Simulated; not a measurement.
**CuPd: the effect of functional**

Crystal: CuPd.

```
Pd Cu
1.0
     1.33627    0.77150    4.16193
    -1.33627    0.77150    4.16193
     0.00000   -1.54299    4.16193
Pd Cu
1 1
Direct
  0.50000 0.50000 0.50000
  0.00000 0.00000 0.00000
```

The cell comes from a database or a generator and needn't be the stable form of this composition.

The cell isn't the ideal one: volume scaled by 0.96.

Alike in all runs:

- Program: an electronic-structure code
- Task: single point
- Potentials or basis: built-in PAW
- k mesh: 11 × 11 × 11
- Occupations: fermi-dirac, width 0.05 eV
- Spin: no spin polarisation

```csv
functional,cutoff,pressure (GPa)
LDA,420 eV (not typed: the program's choice for these potentials),-2.8
PBEsol,420 eV (not typed: the program's choice for these potentials),3.5
r2SCAN,500 eV (not typed: the program's choice for these potentials),?
```

What does the run with functional r2SCAN give?

Pressure 7.1 GPa.

Caveats: the PAW data sets come from PBE, with cores solved anew for the run's functional, which leaves a small shift of forces and pressure.

Runs at the PBE level aren't shown here.

Wall time of the runs with 2 atoms in the input: PBEsol single point, 6.6 s; LDA single point, 7.4 s; r2SCAN single point, 9.3 s. They ran on one thread of Intel Xeon at 2.3 GHz. Each time covers all that its run computed. The hosts were shared with other jobs. The program was a development build.
